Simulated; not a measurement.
CuCl, DFT, LDA, all-electron LAPW, scalar-relativistic, run on 1 thread of Arm Neoverse V2 on a shared host.

The geometry is COD entry 9013925, unchecked; take it as a test cell. The listed cell was then made from it by scaling, straining or moving an atom.

Command: `dft run input.yaml --threads 1 --pin off --max-ram 3072MiB --backend cpu --events-out ev --progress --plain --runs-dir out`

```yaml
crystal:
  lattice:
    - [0.0, 2.737201, 2.7101]
    - [2.737201, 0.0, 2.7101]
    - [2.737201, 2.737201, 0.0]
  atoms:
    - { symbol: Cu, position: [0.0, 0.0, 0.0] }
    - { symbol: Cl, position: [0.75, 0.75, 0.75] }
kpoints:
  mp_grid: { grid: [11, 11, 11] }
  band_path:
    path:
      - [0.0, 0.0, 0.0]
      - [0.0, 0.5, 0.5]
      - [0.25, 0.75, 0.5]
      - [0.0, 0.5, 0.0]
      - [0.0, 0.0, 0.0]
      - [0.5, 0.5, 0.0]
      - [0.3775125, 0.6224875, 0.0]
      - [-0.3775125, 0.3775125, 0.0]
      - [0.0, 0.0, 0.0]
    npoints: 5
scf:
  occupations: { method: fermi_dirac, width: 0.03 }
hamiltonian:
  xc: lda
  pseudopotentials: { kind: all_electron, lapw: { basis_error: 0.00025 } }
output:
  forces: true
  stress: true
  eigenvalues: true
```

Task: How large is the problem that the program sets up?

Result: 126 irreducible k-points, 535 plane waves at Γ, 21 bands.

Task: About how long does it take, and how much memory does it use?

Result: 51 s of wall time for 7 SCF iterations, with a peak of 0.51 GiB. Times on shared machines scatter by tens of per cent.
